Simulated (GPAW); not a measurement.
Input of a GPAW 26.7.0 run:

Contents of run.py:

```python
from ase import Atoms
from ase.calculators.mixing import SumCalculator
from ase.filters import FrechetCellFilter
from ase.io import write
from ase.optimize import BFGS
from dftd4.ase import DFTD4
from gpaw import GPAW, PW, setup_paths

setup_paths.insert(0, '.')

atoms = Atoms(['Sn', 'Ti', 'Ti', 'Ti'],
              cell=[[4.15692889, 0.0, 0.0],
                    [0.0, 4.15692889, 0.0],
                    [0.0, 0.0, 4.15692889]],
              scaled_positions=[[0.0, 0.0, 0.0],
                                [0.0, 0.5, 0.5],
                                [0.5, 0.0, 0.5],
                                [0.5, 0.5, 0.0]],
              pbc=True)

calc = GPAW(mode=PW(600),
            xc='PBEsol',
            kpts={'size': (7, 7, 7), 'gamma': True},
            occupations={'name': 'fermi-dirac', 'width': 0.05},
            nbands=44,
            convergence={'density': 1e-05, 'forces': 0.0001},
            maxiter=150,
            txt='gpaw.txt')
atoms.calc = SumCalculator([calc, DFTD4(method='pbesol')])
opt = BFGS(FrechetCellFilter(atoms), trajectory='relax.traj', logfile='-')
done = opt.run(fmax=0.02, steps=60)
calc.write('gs.gpw')
write('result.traj', atoms)
print('Converged:', done)
print('Cell:', atoms.cell.cellpar().round(4))
print('Volume:', round(atoms.get_volume(), 4))
print(atoms.get_scaled_positions().round(5))
```

Potentials or basis: PAW data sets generated in the run's folder for this functional, pw.

The run is started by

```console
$ gpaw-setup -f PBEsol Sn Ti
$ OMP_NUM_THREADS=1 python run.py
```

Problem. What does it give for the relaxed volume?

Solution. 17.13 Å³/atom.

Problem. Predict the space group after relaxing (to 0.05 Å).

Solution. Pm-3m (No. 221).

Problem. What does it give for the dispersion energy per atom?

Solution. -0.177 eV.

Problem. What does it give for the relaxed cell?

Solution. a = 4.092 Å, b = 4.092 Å, c = 4.092 Å, α = 90.00°, β = 90.00°, γ = 90.00°.

Step by step:
| step | energy change (eV) | largest force (eV/Å) | pressure (GPa) | volume (Å³) |
| --- | --- | --- | --- | --- |
| 1 | 0.0000 | 0.0000 | -5.54 | 71.83 |
| 2 | -0.0131 | 0.0000 | -4.83 | 71.36 |
| 3 | -0.0445 | 0.0000 | 0.25 | 68.37 |
| 4 | -0.0451 | 0.0000 | -0.01 | 68.51 |

Caveat: the real-space grid changes only in steps as the cell moves; pairwise dispersion overbinds metals, which lowers pressure and volume.

Cost: the PBEsol+D4 cell relaxation behind this (4 atoms in its input) took 2.5 min of wall time on one thread of Arm Neoverse V1. The host was shared, so the time is rough.
